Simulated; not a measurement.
**Compressing Co₃Ge₂: a fit and a missing row**

Co₃Ge₂, P-6m2, a = 3.930 Å, c = 4.868 Å. The structure is a Materials Project entry; whether it is the stable form wasn't checked. The program: PBE, PAW, 420 eV, Γ-centred 12×12×8 mesh on 5 atoms, Gaussian smearing 0.10 eV; collinear spin, largest moment 0.9 μB. Shape and atoms are relaxed at each volume; pressure is positive in compression.

```
V (Å³/atom) P (GPa)
     11.457    28.83
     11.847        ?
     12.238    11.92
     12.628     5.44
     13.019     0.02
     13.409    -4.50
     13.800    -8.24
     14.321   -12.27
```

Take V0 = 13.019 Å³/atom, count pressures from its P0 = 0.02 GPa, fit the third-order Birch–Murnaghan form to the other rows, and predict the missing pressure.

With the Eulerian strain f = ½[(V0/V)^(2/3) − 1] and y = (P − P0)/[3f(1 + 2f)^(5/2)], the form is the line y = B0 + 1.5 B0 (B0′ − 4) f. Rows (f, y): 0.04447, 174.5; 0.02105, 170.0; 0.01027, 167.2; -0.00974, 162.5; -0.01905, 159.3; -0.03078, 156.0. Means f = 0.002703, y = 164.92; Σ(Δf)² = 0.003887, ΣΔfΔy = 0.9616; the slope is their ratio. y = 164.2 + 247.4 f GPa, so B0 = 164.2 GPa and B0′ = 4 + 2 × (247.4)/(3 × 164.2) = 5.00. At V = 11.847, f = 0.03245, y = 172.23 and P = 19.64 GPa. The run gave 19.65 GPa, so the fit is 0.01 GPa too low, within the rms miss on the fitted rows (0.05 GPa). Note that the largest moment runs from 0.65 to 1.15 μB along the series.

The largest moment runs from 0.65 to 1.15 μB along the series, so B0 and B0′ hold the change of the moment too.

Wall-clock times with 5 atoms in the input, where recorded: PBE fixed-volume relaxation (7 runs), 49 to 96 s each on one thread of AMD EPYC 9R45 (Zen 5); PBE cell relaxation, 6.3 min on one thread of AMD EPYC 7R13 (Zen 3). Launch command: `dft run input.yaml --threads 1 --pin off --max-ram 2560MiB --backend cpu --events-out ev --progress --plain --runs-dir out`. Each time covers all that its run computed. The hosts were shared, and the program was a development build.
